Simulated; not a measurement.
# Cu (Copper): a jump of As

How high is the barrier in Cu (Copper) when As trades places with a neighbouring Cu vacancy? Supercell of 27 sites; relaxed ends, then a climbing-image band.

Computed with an electronic-structure code (DFT PBE, scalar-relativistic, plane waves, PAW, unless a step's input says otherwise).

1 further run of the same task is left out (set aside as unsound or not needed).

## Step 1: The system as given

It takes space group Fm-3m (No. 225, cubic). The conventional cell has a = 3.630 Å, b = 3.630 Å, c = 3.630 Å, α = 90.00°, β = 90.00°, γ = 90.00°. Cu (site symmetry m-3m) has 12 Cu at 2.57 Å as nearest neighbours.

Coordinates:

```cif
data_structure
_symmetry_space_group_name_H-M 'Fm-3m'
_symmetry_Int_Tables_number 225
_cell_length_a 3.6297
_cell_length_b 3.6297
_cell_length_c 3.6297
_cell_angle_alpha 90.000
_cell_angle_beta 90.000
_cell_angle_gamma 90.000
_cell_volume 47.82
loop_
_atom_site_label
_atom_site_type_symbol
_atom_site_symmetry_multiplicity
_atom_site_Wyckoff_symbol
_atom_site_fract_x
_atom_site_fract_y
_atom_site_fract_z
_atom_site_occupancy
Cu1 Cu 4 a 0.00000 0.00000 0.00000 1
```

It is the result of an earlier relaxation at this level (volume 11.96 Å³/atom; gap on the mesh: none (metal)).

## Step 2: The defect cell, relaxed

The supercell's rows are 0 0 -3; 0 3 -3; 3 0 -3 in vectors of the relaxed cell. Atom 1 is the As that will move.

input.yaml reads:

```yaml
crystal:
  lattice:
    - [-5.444622383, -5.444622383, 0.0]
    - [0.0, -5.444622383, 5.444622383]
    - [-5.444622383, 0.0, 5.444622383]
  atoms:
    - { symbol: As, position: [0.6666666667, 0.0, 0.0] }
    - { symbol: Cu, position: [0.0, 0.0, 0.0] }
    - { symbol: Cu, position: [0.6666666667, 0.3333333333, 0.0] }
    - { symbol: Cu, position: [0.3333333333, 0.3333333333, 0.0] }
    - { symbol: Cu, position: [0.0, 0.3333333333, 0.0] }
    - { symbol: Cu, position: [0.6666666667, 0.6666666667, 0.0] }
    - { symbol: Cu, position: [0.3333333333, 0.6666666667, 0.0] }
    - { symbol: Cu, position: [0.0, 0.6666666667, 0.0] }
    - { symbol: Cu, position: [0.6666666667, 0.0, 0.3333333333] }
    - { symbol: Cu, position: [0.3333333333, 0.0, 0.3333333333] }
    - { symbol: Cu, position: [0.0, 0.0, 0.3333333333] }
    - { symbol: Cu, position: [0.6666666667, 0.3333333333, 0.3333333333] }
    - { symbol: Cu, position: [0.3333333333, 0.3333333333, 0.3333333333] }
    - { symbol: Cu, position: [0.0, 0.3333333333, 0.3333333333] }
    - { symbol: Cu, position: [0.6666666667, 0.6666666667, 0.3333333333] }
    - { symbol: Cu, position: [0.3333333333, 0.6666666667, 0.3333333333] }
    - { symbol: Cu, position: [1.0, 0.6666666667, 0.3333333333] }
    - { symbol: Cu, position: [0.6666666667, 0.0, 0.6666666667] }
    - { symbol: Cu, position: [0.3333333333, 0.0, 0.6666666667] }
    - { symbol: Cu, position: [0.0, 0.0, 0.6666666667] }
    - { symbol: Cu, position: [0.6666666667, 0.3333333333, 0.6666666667] }
    - { symbol: Cu, position: [0.3333333333, 0.3333333333, 0.6666666667] }
    - { symbol: Cu, position: [1.0, 0.3333333333, 0.6666666667] }
    - { symbol: Cu, position: [0.6666666667, 0.6666666667, 0.6666666667] }
    - { symbol: Cu, position: [0.3333333333, 0.6666666667, 0.6666666667] }
    - { symbol: Cu, position: [0.0, 0.6666666667, 0.6666666667] }
basis:
  ecutwfc: 420
  xc_grid: 2
kpoints:
  mp_grid: { grid: [4, 4, 4], shift: [0.0, 0.0, 0.0] }
hamiltonian:
  xc: pbe
scf:
  occupations: { method: gaussian, width: 0.1 }
output:
  forces: true
  stress: false
  eigenvalues: true
  write_density: true
  write_potential: true
  elf: true
  volumetric_format: npy
relax:
  adjacent_minimum: "off"
  f_tol: 0.02
  max_steps: 60
```

Started as:

```sh
$ dft run input.yaml --threads 4 --pin off --max-ram 10240MiB --backend cpu --events-out ev --progress --plain --runs-dir out
```

The program printed, shortened:

```text
Warning: RAYON_NUM_THREADS=4 ignored (pool sized by the plan → 4); use --threads N
[...]
Pseudopotentials: kind: paw
Pseudopotential: As, paw, valence charge 15, recommended cutoff 420 eV (normal), As.paw
Pseudopotential: Cu, paw, valence charge 19, recommended cutoff 420 eV (normal), Cu.paw
Functional definition: PBE
[...]
Crystal: 26 atoms, lattice volume = 322.800 Å³
Basis set: ecut = 420 eV, 6303 PW (Γ), exchange–correlation on 108×108×108 points (8 copies of the dense FFT grid, shifted against one another)
Bands: 294, of which v1, the nominal top of the filled ones, is band 245 counted from 1 (244 counted from 0)
Symmetry: 4 space group operations
Space group: Imm2 (ITA 44), of the structure as read, at distance tolerance 6.9e-5 Å
k-points: 18 of 64 (time reversal used)
[...]
SCF iter   1: F=—  HF=-170484.379036 eV  |F-HF|=—  |Δ(HF+E_count)|=         —  Δρ=2.31e-3  dr2=1.75e-2  ethr=1.77e-3  ⟨swp⟩=4.9  Hψ=17140  notcnv=0  defer=308
[...]
relax step   1: F+E_penalty+E_count = -170484.37743722 eV  Δ(F+E_penalty+E_count) = +0.000e0 eV  max|allowed force component| = 3.522e-1 eV/Å  Δτ_max = 0.0000 Å  (6 SCF iters, dr2 threshold 1.00e-5 eV, accepted)
[...]
relax step   3: F+E_penalty+E_count = -170484.45909781 eV  Δ(F+E_penalty+E_count) = -3.327e-2 eV  max|allowed force component| = 3.915e-2 eV/Å  Δτ_max = 0.0539 Å  (7 SCF iters, dr2 threshold 3.46e-6 eV, accepted)
[...]
relax step   4: F+E_penalty+E_count = -170484.45972317 eV  Δ(F+E_penalty+E_count) = -6.254e-4 eV  max|allowed force component| = 2.596e-3 eV/Å  Δτ_max = 0.0213 Å  (7 SCF iters, accepted)
SCF converged after 7 iterations
Free energy (F): -170484.459723 eV
[...]
E sigma→0 (E₀):  -170484.435568 eV
Entropy (-TS):   -0.048311 eV (-1.858 meV/atom)
Fermi energy:    16.064154 eV
[...]
--- Forces (eV/Å), atoms counted from 1 ---
  atom   1  As    -0.00189202    -0.00189202     0.00000000
  atom   2  Cu    -0.00024916    -0.00024916     0.00000000
  atom   3  Cu    -0.00052705    -0.00150628     0.00200065
  atom   4  Cu     0.00044310     0.00122526     0.00106174
  atom   5  Cu     0.00087004     0.00100650    -0.00013508
  atom   6  Cu     0.00122526     0.00044310    -0.00106174
  atom   7  Cu     0.00100650     0.00087004     0.00013508
  atom   8  Cu    -0.00150628    -0.00052705    -0.00200065
[...]
--- Band table (eV; the first three rows and the last of 18) ---
[...]
```

## Step 3: The output, continued: As on a Cu site beside a Cu vacancy, charge +0, atoms relaxed

Output, continued, shortened:

```text
[...]
--- Relaxed structure (4 steps of the walk, 4 accepted, 0 SCFs on fresh bases) ---
  F+E_penalty+E_count = -170484.45972317 eV   max|allowed force component| = 2.596e-3 eV/Å
  atoms:
    - { symbol: As, position: [0.653660428978178, -1.2637265365566198e-20, -1.2637265365566198e-20] }
    - { symbol: Cu, position: [0.0027540630035018817, -1.2637265365566198e-20, -1.2637265365566198e-20] }
    - { symbol: Cu, position: [0.6676025921510662, 0.3366704534607763, -4.381012310705756e-6] }
    - { symbol: Cu, position: [0.3299195773102511, 0.33430858642023076, 0.0003681413085317442] }
    - { symbol: Cu, position: [0.0038440651355769184, 0.3293546415574764, -8.782988374120282e-5] }
    - { symbol: Cu, position: [0.6645963050390138, 0.6656914135797691, -0.0003681413085318552] }
    - { symbol: Cu, position: [0.33311087680931206, 0.6706453584425234, 8.782988374123057e-5] }
[...]
    - { symbol: Cu, position: [0.3326798908863993, 0.6678928939534878, 0.3321071060465121] }
    - { symbol: Cu, position: [1.0017069512068972, 0.6663712802348207, 0.3336287197651791] }
    - { symbol: Cu, position: [0.6645963050390138, -0.0003681413085318552, 0.6656914135797691] }
    - { symbol: Cu, position: [0.33311087680931206, 8.782988374123057e-5, 0.6706453584425234] }
    - { symbol: Cu, position: [0.004268664599532013, 4.381012310816779e-6, 0.6633295465392235] }
    - { symbol: Cu, position: [0.6665964211215549, 0.33652447853114914, 0.6634755214688508] }
    - { symbol: Cu, position: [0.3326798908863993, 0.3321071060465121, 0.6678928939534878] }
    - { symbol: Cu, position: [1.0017069512068972, 0.3336287197651791, 0.6663712802348207] }
    - { symbol: Cu, position: [0.6657635366226713, 0.6672002814001952, 0.6672002814001952] }
    - { symbol: Cu, position: [0.33353632116089604, 0.6669720176615509, 0.6669720176615509] }
    - { symbol: Cu, position: [0.0020650044972068127, 0.665263581757036, 0.665263581757036] }
```

It took 4.2 min on 4 threads of Intel Xeon Platinum 8259CL at 2.50GHz (Skylake/Cascade Lake), shared host; peak memory 2.8 GiB.

Step by step:

```
step  energy from step 1 (eV/cell)  largest force component (eV/Å)
   1                        0.0000                          0.3522
   2                       -0.0484                          0.2354
   3                       -0.0817                          0.0392
   4                       -0.0823                          0.0026
```

Step 1 is the start.

Largest move: As1, 0.10 Å.

For the maps the cell is shifted so that the defect's site lies at its middle.

Density in a lattice plane of the grid's cell (edges 7.70 and 7.70 Å, at 0.500 of the third edge), which holds As and Cu.

Ten even steps from ' ' (0.22 e/Å³) to '@' (52.23 e/Å³):
```
                                                
      ..              ..              ..        
    ..##**..        ..**##..        ..****..    
      --##--          --##--          --##--    
        ....            ....            ....    
                                                
                                                
                                                
    ..::..            ....          ..::::      
    ..##%%::        ..====..        ..**@@--    
      ::++--          ..--::          ..++--    
                                                
                                                
                                                
                                                
    ..==--          ..==--          ..==--      
      ++@@--          **@@--          ++@@--    
        ::::            ::::            ::::    
                                                
                                                
```
Columns run along the first of these edges and rows up along the second, over one cell in 24 and 20 even steps from the bottom left corner. Atoms in the plane (fractional): As at (0.49, 0.49), Cu at (0.82, 0.49), Cu at (0.15, 0.49), Cu at (0.49, 0.82), Cu at (0.82, 0.82), Cu at (0.15, 0.82), Cu at (0.49, 0.15), Cu at (0.82, 0.15), Cu at (0.15, 0.15).

ELF in the same plane.

Values, 12 rows by 12 columns:
```
0.18 0.24 0.21 0.23 0.17 0.23 0.21 0.22 0.17 0.22 0.20 0.23
0.21 0.33 0.82 0.20 0.20 0.30 0.83 0.21 0.21 0.32 0.82 0.20
0.21 0.18 0.30 0.21 0.19 0.17 0.29 0.22 0.21 0.18 0.32 0.22
0.23 0.22 0.21 0.17 0.37 0.47 0.25 0.16 0.23 0.21 0.21 0.17
0.18 0.22 0.20 0.24 0.57 0.55 0.57 0.42 0.16 0.22 0.21 0.22
0.21 0.33 0.81 0.19 0.51 0.41 0.24 0.57 0.25 0.29 0.83 0.21
0.21 0.18 0.33 0.22 0.24 0.61 0.41 0.55 0.47 0.17 0.30 0.23
0.23 0.21 0.21 0.18 0.22 0.24 0.51 0.57 0.37 0.19 0.20 0.17
0.18 0.22 0.21 0.24 0.18 0.22 0.19 0.24 0.17 0.21 0.20 0.23
0.21 0.31 0.83 0.21 0.21 0.33 0.81 0.20 0.21 0.30 0.82 0.21
0.21 0.18 0.31 0.22 0.21 0.18 0.33 0.22 0.22 0.18 0.33 0.24
0.24 0.21 0.21 0.18 0.23 0.21 0.21 0.18 0.23 0.21 0.21 0.18
```
Columns run along the first of these edges and rows up along the second, over one cell in 12 and 12 even steps from the bottom left corner. Atoms in the plane (fractional): As at (0.49, 0.49), Cu at (0.82, 0.49), Cu at (0.15, 0.49), Cu at (0.49, 0.82), Cu at (0.82, 0.82), Cu at (0.15, 0.82), Cu at (0.49, 0.15), Cu at (0.82, 0.15), Cu at (0.15, 0.15).

Both are smooth fields of the valence electrons: close to the nuclei they are not physical.

Maxima of ELF outside the ion cores: 0.64 in the shell around As, 0.9 Å from As.

## Step 4: Relaxing the second end

As now sits on the site that was empty.

input.yaml, as its differences from that of step 2:

```diff
@@ -6,3 +6,3 @@
   atoms:
-    - { symbol: As, position: [0.6666666667, 0.0, 0.0] }
+    - { symbol: As, position: [0.3333333333, 0.0, 0.0] }
     - { symbol: Cu, position: [0.0, 0.0, 0.0] }
```

Started as:

```sh
$ dft run input.yaml --threads 4 --pin off --max-ram 10240MiB --backend cpu --events-out ev --progress --plain --runs-dir out
```

The program printed, shortened:

```text
Warning: RAYON_NUM_THREADS=4 ignored (pool sized by the plan → 4); use --threads N
[...]
[... 4 set-up lines as earlier in the session ...]
[...]
Crystal: 26 atoms, lattice volume = 322.800 Å³
Basis set: ecut = 420 eV, 6303 PW (Γ), exchange–correlation on 108×108×108 points (8 copies of the dense FFT grid, shifted against one another)
Bands: 294, of which v1, the nominal top of the filled ones, is band 245 counted from 1 (244 counted from 0)
[... 2 set-up lines as earlier in the session ...]
k-points: 18 of 64 (time reversal used)
[...]
relax step   4: F+E_penalty+E_count = -170484.45972317 eV  Δ(F+E_penalty+E_count) = -6.255e-4 eV  max|allowed force component| = 2.595e-3 eV/Å  Δτ_max = 0.0213 Å  (7 SCF iters, accepted)
SCF converged after 7 iterations
Free energy (F): -170484.459723 eV
[...]
E sigma→0 (E₀):  -170484.435568 eV
Entropy (-TS):   -0.048311 eV (-1.858 meV/atom)
Fermi energy:    16.064154 eV
[...]
--- Forces (eV/Å), atoms counted from 1 ---
  atom   1  As     0.00189224     0.00189224     0.00000000
  atom   2  Cu     0.00025166     0.00025166     0.00000000
  atom   3  Cu    -0.00100770    -0.00087072    -0.00013416
  atom   4  Cu    -0.00122397    -0.00044163     0.00106024
  atom   5  Cu     0.00150690     0.00052770     0.00200043
  atom   6  Cu    -0.00044163    -0.00122397    -0.00106024
  atom   7  Cu     0.00052770     0.00150690    -0.00200043
  atom   8  Cu    -0.00087072    -0.00100770     0.00013416
[...]
--- Band table (eV; the first three rows and the last of 18) ---
[...]
```

## Step 5: More of the same log: As after trading places with the vacancy, charge +0, atoms relaxed

Output, continued, shortened:

```text
[...]
--- Relaxed structure (4 steps of the walk, 4 accepted, 0 SCFs on fresh bases) ---
  F+E_penalty+E_count = -170484.45972317 eV   max|allowed force component| = 2.595e-3 eV/Å
  atoms:
    - { symbol: As, position: [0.3463397194622991, -3.025284739029484e-20, -3.025284739029484e-20] }
    - { symbol: Cu, position: [-0.002753820172284236, 6.202684561010078e-19, -6.807741508815975e-19] }
    - { symbol: Cu, position: [0.6668891690482621, 0.3293545629977342, -8.787699114137792e-5] }
    - { symbol: Cu, position: [0.33540366462433135, 0.3343086559555472, 0.00036818210915906535] }
    - { symbol: Cu, position: [-0.004268613866165644, 0.3366704651249357, -4.394224717180206e-6] }
    - { symbol: Cu, position: [0.6700805026890374, 0.6656913440444527, -0.00036818210915900984] }
    - { symbol: Cu, position: [0.3323974570340528, 0.6633295348750641, 4.394224717263473e-6] }
[...]
    - { symbol: Cu, position: [0.3334035452746224, 0.6634754919328305, 0.3365245080671693] }
    - { symbol: Cu, position: [0.9982930163488626, 0.6663712590051085, 0.3336287409948913] }
    - { symbol: Cu, position: [0.6700805026890374, -0.00036818210915900984, 0.6656913440444527] }
    - { symbol: Cu, position: [0.3323974570340528, 4.394224717263473e-6, 0.6633295348750641] }
    - { symbol: Cu, position: [-0.0038441449451449006, 8.787699114137792e-5, 0.6706454370022656] }
    - { symbol: Cu, position: [0.6673199935714345, 0.33210710532505905, 0.6678928946749408] }
    - { symbol: Cu, position: [0.3334035452746224, 0.3365245080671693, 0.6634754919328305] }
    - { symbol: Cu, position: [0.9982930163488626, 0.3336287409948913, 0.6663712590051085] }
    - { symbol: Cu, position: [0.66740774906521, 0.6652636009828724, 0.6652636009828724] }
    - { symbol: Cu, position: [0.3325195779484529, 0.6669720420115037, 0.6669720420115037] }
    - { symbol: Cu, position: [-0.00016410678388301125, 0.6672002640015433, 0.6672002640015433] }
```

Wall time 4.1 min (4 threads of Intel Xeon Platinum 8259CL at 2.50GHz (Skylake/Cascade Lake), shared host); peak memory 2.9 GiB.

Step by step:

```
step  energy from step 1 (eV/cell)  largest force component (eV/Å)
   1                        0.0000                          0.3522
   2                       -0.0484                          0.2354
   3                       -0.0817                          0.0392
   4                       -0.0823                          0.0026
```

Step 1 is the start.

Largest move: As1, 0.10 Å.

The maps below use the cell's axes, with the origin moved to put the defect at the centre.

Density in a lattice plane of the grid's cell (edges 7.70 and 7.70 Å, at 0.486 of the third edge), which holds As and Cu.

Ten even steps from ' ' (0.22 e/Å³) to '@' (57.90 e/Å³):
```
                                                
      ..              ..              ..        
    ::##++          ..##++..        ..##++      
      ==##--          --%%--          ==%%--    
        ....            ....            ....    
                                                
                                                
                                                
    ..::..            ....          ..::..      
    ..%%##..          --==..        ..##%%::    
      ::**::          ..::::          ::++--    
                                                
                                                
                                                
                                                
    ..==::          ..==::          ..==::      
    ..**@@::        ..##@@::        ..**@@--    
        --::          ..--::            --::    
                                                
                                                
```
Columns run along the first of these edges and rows up along the second, over one cell in 24 and 20 even steps from the bottom left corner. Atoms in the plane (fractional): As at (0.49, 0.49), Cu at (0.82, 0.49), Cu at (0.15, 0.49), Cu at (0.49, 0.82), Cu at (0.82, 0.82), Cu at (0.15, 0.82), Cu at (0.49, 0.15), Cu at (0.82, 0.15), Cu at (0.15, 0.15).

ELF in the same plane.

Ten even steps from '0' (0.16) to '9' (0.89):
```
000001110000011100000111
001210010012100100120001
003971000038720000387100
001695000016951000169510
000022000000220001002200
011000001220000011100000
000000013555310000000000
000000135555653100000011
002420025531355300242001
003982004530125510289300
100474001453014640037510
010011000245545542001100
011000000113555531100000
000000110000123210000111
000100110000001100000011
003641000026400000264100
002894000028940000189500
000154100002541000015510
010000000100000001000000
100000001000000000000000
```
Columns run along the first of these edges and rows up along the second, over one cell in 24 and 20 even steps from the bottom left corner. Atoms in the plane (fractional): As at (0.49, 0.49), Cu at (0.82, 0.49), Cu at (0.15, 0.49), Cu at (0.49, 0.82), Cu at (0.82, 0.82), Cu at (0.15, 0.82), Cu at (0.49, 0.15), Cu at (0.82, 0.15), Cu at (0.15, 0.15).

Both are smooth fields of the valence electrons: close to the nuclei they are not physical.

Maxima of ELF outside the ion cores: 0.64 in the shell around As, 0.9 Å from As.

(Continued in part 2 of 2.)
